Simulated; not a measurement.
CaGe, 4 atoms in the cell. The typed cell holds 4 atoms: a = 5.850 Å, b = 5.850 Å, c = 4.024 Å, α = 90.00°, β = 90.00°, γ = 134.13°. The cell comes from a database or a generator and needn't be the stable form of this composition. The cell isn't the ideal one: atoms moved at random, drawn with an rms of 0.05 Å.

| Property | Result |
| --- | --- |
| Program | unnamed code |
| Task | single point |
| Functional | PBE |
| Potentials or basis | built-in PAW |
| Cutoff | 420 eV (not typed: the program's choice for these potentials) |
| k mesh | 6 × 6 × 7 |
| Occupations | fermi-dirac, width 0.05 eV |
| Spin | no spin polarisation |

Potentials or basis: built-in PAW.

Launch:

```sh
$ dft run input.yaml --threads 2 --pin off --max-ram 5120MiB --backend cpu --events-out ev --progress --plain --runs-dir out
```

Hardware: 2 threads of Arm Neoverse V1, with other jobs on the host.

Q: How long does it take, and how much memory?

A: Run time: 19 s on 2 threads of Arm Neoverse V1, with other jobs on the host, peak memory 0.52 GiB. Counts: scf iterations 7, plane waves 1933, k points 128, bands 29.
